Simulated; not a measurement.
Deforming ScPt3

```
CELL_PARAMETERS angstrom
3.95400 0.00000 0.00000
0.00000 3.95400 0.00000
0.00000 0.00000 3.95400
ATOMIC_POSITIONS crystal
Sc 0.00000 0.00000 0.00000
Pt 0.00000 0.50000 0.50000
Pt 0.50000 0.00000 0.50000
Pt 0.50000 0.50000 0.00000
```

Atom numbers follow the list: Sc1, Pt2, Pt3, Pt4.

The cell is COD entry 1523300, as deposited and not checked against the literature; nothing was relaxed.

Spin polarisation is left out, and whether a magnetic state lies lower isn't shown here.

Spin–orbit coupling is left out, though it moves levels of the heavy atoms by tenths of an eV or more.

All numbers below come from an electronic-structure code, DFT, PBEsol, all-electron PAW with datasets made for the crystal, scalar-relativistic.

The runs use a Γ-centred 9×9×9 k mesh, Fermi–Dirac smearing of 0.03 eV, cutoff 260 eV (chosen by the program for this cell), no spin polarisation.

The unchanged cell is at -0.25 GPa.

In a metal, stresses and small energies carry noise from the k mesh.

x, y and z are the Cartesian axes of the cell as listed; fractional coordinates follow a strain, and an engineering shear is twice the off-diagonal strain component.

(1) One change gave: energy change +8 meV/atom; stress change (xx, yy, zz, yz, xz, xy) 0.34, 0.34, 0.34, 2.58, 2.58, 2.58 GPa, compression positive. Which change was it?
A. equal xy, yz and zx engineering shear strains of -2 %
B. equal xy, yz and zx engineering shear strains of +2 %
C. equal xy, yz and zx engineering shear strains of -1 %
D. equal xy, yz and zx engineering shear strains of +1 %

## Answers

(1) A. For equal xy, yz and zx engineering shear strains of -1 %: energy change +2 meV/atom; stress change (xx, yy, zz, yz, xz, xy) 0.09, 0.09, 0.09, 1.29, 1.29, 1.29 GPa, compression positive. For equal xy, yz and zx engineering shear strains of +1 %: energy change +2 meV/atom; stress change (xx, yy, zz, yz, xz, xy) 0.09, 0.09, 0.09, -1.30, -1.30, -1.30 GPa, compression positive. For equal xy, yz and zx engineering shear strains of +2 %: energy change +7 meV/atom; stress change (xx, yy, zz, yz, xz, xy) 0.35, 0.35, 0.35, -2.61, -2.61, -2.61 GPa, compression positive.

Time and hardware: 5 timed runs behind this (inputs of 4 atoms) took 44 to 66 s of wall time each (median 65 s), on one thread of Arm Neoverse V1. Launch command: `dft run input.yaml --threads 1 --pin off --max-ram 4096MiB --backend cpu --events-out ev --progress --plain --runs-dir out`. The hosts were shared, and the program was a development build.
